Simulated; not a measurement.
**Bands of AgRhO₂**

```
Ag Rh O
1.0
     1.55922    0.90021    6.33312
    -1.55922    0.90021    6.33312
     0.00000   -1.80043    6.33312
Ag Rh O
1 1 2
Cartesian
  0.0000 0.0000 0.0000
  0.0000 0.0000 9.4997
  0.0000 0.0000 16.8520
  0.0000 0.0000 2.1474
```

Atoms are numbered in the order listed.

Structure from Materials Project entry mp-1018033 (possibly hypothetical), not relaxed further.

Computed with DFT, PBEsol, all-electron LAPW, scalar-relativistic.

Settings: a Γ-centred 9×9×9 k mesh, Fermi–Dirac smearing of 0.01 eV, basis error target 0.5 meV/atom, no spin polarisation.

Points in fractions of the reciprocal vectors of this cell: Γ (0, 0, 0), T (0.5, 0.5, 0.5), H2 (0.82, 0.18, 0.5), H0 (0.5, -0.18, 0.18), L (0.5, 0, 0), S0 (0.34, -0.34, 0), S2 (0.66, 0, 0.34), F (0.5, 0, 0.5). The path joins them by straight lines in the order Γ–T–H2–H0–L–Γ–S0–S2–F; legs that retrace an earlier one aren't tabulated. Energies are in eV from the top of the valence band.

Task: Is there a gap?

Result: 0.35 eV (so small a gap may close at points that the mesh and path miss).

Task: List the levels between -20 and 10 eV at the symmetry points.

Result: 
Γ: -19.54, -18.19, -7.61, -6.40 (×2), -4.96, -3.84 (×2), -3.74, -3.16 (×2), -2.78 (×2), -1.54 (×2), -0.98, 1.16, 2.80 (×2), 5.45, 7.19
T: -19.46, -18.31, -6.73, -6.33 (×2), -5.48, -4.88, -3.83 (×2), -3.79 (×2), -2.09 (×2), -1.56 (×2), -0.04, 1.88, 2.66 (×2), 3.91, 8.16
H2: -18.57, -18.46, -6.42, -6.22, -5.85, -5.55, -4.85, -4.46, -3.76, -3.59, -3.38, -2.86, -2.00, -1.26, -0.33, -0.01, 1.99, 2.00, 4.73, 5.68, 7.11
H0: -18.57, -18.46, -6.42, -6.22, -5.85, -5.55, -4.85, -4.46, -3.76, -3.59, -3.38, -2.86, -2.00, -1.26, -0.33, -0.01, 1.99, 2.00, 4.73, 5.68, 7.11
L: -18.69, -18.43, -6.98, -6.18, -5.66, -5.24, -5.09, -4.66, -4.35, -2.98, -2.72, -2.63, -1.46, -1.25, -0.70, -0.42, 1.90, 2.56, 2.56, 5.23, 9.70
S0: -18.57, -18.46, -6.42, -6.13, -5.93, -5.56, -4.88, -4.45, -3.72, -3.62, -3.38, -2.84, -2.00, -1.26, -0.31, -0.02, 1.97, 1.99, 5.00, 5.43, 7.06
S2: -18.57, -18.46, -6.42, -6.13, -5.93, -5.56, -4.88, -4.45, -3.72, -3.62, -3.38, -2.84, -2.00, -1.26, -0.31, -0.02, 1.97, 1.99, 5.00, 5.43, 7.06
F: -18.78, -18.33, -7.32, -6.11, -5.80, -5.23, -4.70, -3.75, -3.75, -3.71, -3.22, -2.72, -2.23, -0.93, -0.69, -0.31, 1.85, 2.43, 2.70, 5.83, 8.33

Timing: the run behind this (4 atoms in its input) needed 2.7 min of wall time on one thread of Arm Neoverse V2, with a peak memory of 1.1 GiB. Command: `dft run input.yaml --threads 1 --pin off --max-ram 4096MiB --backend cpu --events-out ev --progress --plain --runs-dir out`. The host was shared with other jobs. The program was a development build.
